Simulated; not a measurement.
# SrFe2As2 (Fmmm): further runs, part 2 of 2

**5. Band structure, PBE, non-collinear spin, ferromagnetic start, spin-orbit coupling**

File input.yaml:

```yaml
crystal:
  lattice:
    - [0.0, 2.78915, 6.14825]
    - [2.75875, 0.0, 6.14825]
    - [2.75875, 2.78915, 0.0]
  atoms:
    - { symbol: Sr, position: [0.0, 0.0, 0.0] }
    - { symbol: As, position: [0.6388, 0.6388, 0.3612] }
    - { symbol: As, position: [0.3612, 0.3612, 0.6388] }
    - { symbol: Fe, position: [0.25, 0.25, 0.25], spin: 3.0, spin_axis: [2.121, 2.121, 0.0] }
    - { symbol: Fe, position: [0.75, 0.75, 0.75], spin: 3.0, spin_axis: [2.121, 2.121, 0.0] }
hamiltonian:
  xc: pbe
  pseudopotentials: { kind: paw_fr }
magnetization:
  noncollinear: true
  spin_orbit: true
kpoints:
  mp_grid: { grid: [5, 5, 5] }
  band_path:
    path:
      - [[0.0, 0.0, 0.0], [0.5, 0.0, 0.5], [0.5, 0.0557540153, 0.5557540153], [0.0459093484, 0.5, 0.5459093484], [0.0, 0.5, 0.5], [0.0, 0.0, 0.0], [0.5, 0.5, 0.0], [0.9540906516, 0.5, 0.4540906516], [0.7769201093, 0.2769201093, 0.5], [0.5, 0.0557540153, 0.5557540153]]
      - [[0.5, 0.9442459847, 0.4442459847], [0.5, 0.5, 0.0]]
      - [[0.0, 0.5, 0.5], [0.2230798907, 0.7230798907, 0.5]]
      - [[0.7769201093, 0.2769201093, 0.5], [0.5, 0.0, 0.5]]
      - [[0.5, 0.5, 0.5], [0.0, 0.0, 0.0]]
    npoints: 14
scf:
  occupations: { method: fermi_dirac, width: 0.05 }
  n_extra_bands: 12
output:
  forces: true
  stress: true
  eigenvalues: true
  fatbands: true
```

Potentials or basis: built-in PAW.

Run with:

```
$ dft run input.yaml --threads 2 --pin off --max-ram 5632MiB --backend cpu --events-out ev --progress --plain --runs-dir out
```

What it wrote:

```text
[... 141 lines left out ...]
  k-point 2: bands = ["-74.5066", "-74.5020", "-73.7064", "-73.7016", "-41.4382", "-41.4258", "-41.2346", "-41.2169", "-40.0746", "-40.0654", "-39.7568", "-39.7385", "-39.5442", "-39.5223", "-39.2889", "-39.2819", "-23.3845", "-23.3842", "-23.3821", "-23.3816", "-23.3783", "-23.3780", "-23.3778", "-23.3776", "-23.0703", "-23.0680", "-22.6604", "-22.6603", "-22.6588", "-22.6584", "-22.6554", "-22.6529", "-22.6507", "-22.6499", "-22.6497", "-22.6484", "-22.6474", "-22.6472", "-5.9545", "-5.9506", "-4.9046", "-4.8999", "-4.6948", "-4.6942", "1.0660", "1.0930", "1.5544", "1.5827", "7.4931", "7.5506", "7.7908", "7.8214", "8.8368", "8.9828", "9.2790", "9.5052", "9.5483", "9.6652", "9.8004", "9.9137", "10.7456", "11.1090", "11.1845", "11.3264", "11.3787", "11.4720", "11.5488", "11.7610", "11.9185", "11.9689", "12.1110", "12.1579", "12.6676", "13.0605", "13.2767", "13.6275", "13.6833", "14.0900", "14.1280", "14.4744", "15.3744", "15.5933", "16.0836", "16.1786"]
  k-point 38: bands = ["-74.5059", "-74.5027", "-73.7056", "-73.7024", "-41.4362", "-41.4295", "-41.2324", "-41.2186", "-40.0736", "-40.0679", "-39.7557", "-39.7399", "-39.5405", "-39.5254", "-39.2870", "-39.2828", "-23.3847", "-23.3844", "-23.3818", "-23.3812", "-23.3786", "-23.3783", "-23.3778", "-23.3777", "-23.0648", "-23.0626", "-22.6605", "-22.6603", "-22.6591", "-22.6586", "-22.6554", "-22.6534", "-22.6508", "-22.6495", "-22.6493", "-22.6483", "-22.6472", "-22.6465", "-5.9627", "-5.9622", "-4.9089", "-4.9076", "-4.7375", "-4.7305", "1.3930", "1.4210", "1.4503", "1.4802", "7.5197", "7.5550", "7.9248", "8.0351", "8.7731", "8.9049", "9.2468", "9.3053", "9.4173", "9.4444", "9.7650", "9.9645", "10.6249", "10.6649", "11.0905", "11.1367", "11.2468", "11.4295", "11.5164", "11.6191", "11.7123", "12.1635", "12.2925", "12.3217", "12.3486", "12.8200", "12.8938", "13.2225", "13.3258", "13.6520", "13.8606", "14.2110", "14.8161", "14.9888", "16.2029", "16.3074"]
```

It took 6.1 min on 2 threads of Intel Xeon Platinum 8488C (Sapphire Rapids), shared host; peak memory 2.1 GiB.

What came out:

| Item | Value |
| --- | --- |
| Free energy | -22221.2082 eV |
| Pressure | -4.5 GPa |
| Largest force | 1.032 eV/Å |
| Band gap on the k mesh | none (metal or under the smearing width) |
| Net moment | 1.37 μB per cell |
| Absolute moment | 1.63 μB per cell |

Forces on the atoms (eV/Å):
```
Sr   0.000  0.000  0.000
As   0.000  0.000  1.032
As   0.000  0.000 -1.032
Fe   0.000  0.000 -0.001
Fe   0.000  0.000  0.001
```

Stress tensor (GPa, compression positive):
```
-4.12  0.00  0.00
 0.00 -4.85  0.00
 0.00  0.00 -4.41
```

Levels at the corners of the path, in eV from the Fermi level:
| point | band 71 | band 72 | band 73 | band 74 | band 75 | band 76 | band 77 | band 78 |
| --- | --- | --- | --- | --- | --- | --- | --- | --- |
| Γ | 0.30 | 0.32 | 0.37 | 0.72 | 0.78 | 0.80 | 1.92 | 1.97 |
| Y | -0.79 | -0.77 | -0.37 | -0.21 | 0.03 | 0.11 | 0.52 | 0.59 |
| C | -0.77 | -0.73 | -0.36 | -0.15 | 0.02 | 0.13 | 0.52 | 0.65 |
| D | -0.79 | -0.72 | -0.30 | -0.23 | 0.05 | 0.10 | 0.57 | 0.60 |
| X | -0.79 | -0.76 | -0.31 | -0.28 | 0.03 | 0.10 | 0.53 | 0.60 |
| Γ | 0.30 | 0.32 | 0.37 | 0.72 | 0.78 | 0.80 | 1.92 | 1.97 |
| Z | 0.23 | 0.32 | 0.36 | 0.41 | 0.45 | 0.78 | 1.35 | 1.54 |
| D1 | -0.79 | -0.72 | -0.30 | -0.23 | 0.05 | 0.10 | 0.57 | 0.60 |
| H | -0.79 | -0.76 | -0.32 | -0.27 | 0.03 | 0.10 | 0.53 | 0.60 |
| C | -0.77 | -0.73 | -0.36 | -0.15 | 0.02 | 0.13 | 0.52 | 0.65 |
| C1 | -0.77 | -0.73 | -0.36 | -0.15 | 0.02 | 0.13 | 0.52 | 0.65 |
| Z | 0.23 | 0.32 | 0.36 | 0.41 | 0.45 | 0.78 | 1.35 | 1.54 |
| X | -0.79 | -0.76 | -0.31 | -0.28 | 0.03 | 0.10 | 0.53 | 0.60 |
| H1 | -0.79 | -0.76 | -0.32 | -0.27 | 0.03 | 0.10 | 0.53 | 0.60 |
| H | -0.79 | -0.76 | -0.32 | -0.27 | 0.03 | 0.10 | 0.53 | 0.60 |
| Y | -0.79 | -0.77 | -0.37 | -0.21 | 0.03 | 0.11 | 0.52 | 0.59 |
| L | -0.59 | -0.50 | 0.45 | 0.68 | 0.68 | 0.72 | 1.03 | 1.21 |
| Γ | 0.30 | 0.32 | 0.37 | 0.72 | 0.78 | 0.80 | 1.92 | 1.97 |

Moments on the atoms (μB; x, y, z):
```
Sr   0.00  0.00  0.00
As  -0.01 -0.01  0.00
As  -0.01 -0.01  0.00
Fe   0.48  0.48  0.00
Fe   0.48  0.48  0.00
```

Caveat: only a ferromagnetic start was run, and an antiferromagnetic order may lie lower in energy; forces of over 1 eV/Å show positions far from the minimum, so gaps and moduli don't describe the material at rest; the thresholds are loose for stress.

**6. The runs side by side**

| level | spin | k mesh | gap on the mesh (eV) | pressure (GPa) | moment (μB) | largest force (eV/Å) |
| --- | --- | --- | --- | --- | --- | --- |
| PBEsol | non-collinear, ferromagnetic start, SOC | 5 × 5 × 5 | none | -8.9 | 1.29 | 1.36 |
| RPBE | collinear, ferromagnetic start | 7 × 7 × 7 | none | 2.2 | 0.00 | 0.49 |
| LDA | collinear, ferromagnetic start | 7 × 7 × 7 | none | -10.0 | 0.00 | 1.51 |
| PBE | non-collinear, ferromagnetic start, SOC | 5 × 5 × 5 | none | -4.5 | 1.37 | 1.03 |

Alike in all rows: task band structure; potentials or basis built-in PAW; cell as given; cutoff (eV) 420; smearing fermi-dirac 0.05 eV.

The pressure there spans -10.0 GPa (LDA) to 2.2 GPa (RPBE); a positive pressure means that this level wants a larger cell, a negative one a smaller.

Caveats: the PAW data sets come from PBE, with cores solved anew for the run's functional, which leaves a small shift of forces and pressure (some runs); forces of over 1 eV/Å show positions far from the minimum, so gaps and moduli don't describe the material at rest (some runs); the thresholds are loose for stress (some runs); the starting moments weren't kept (some runs).

Absolute energies hang on the potentials; compare differences alone.
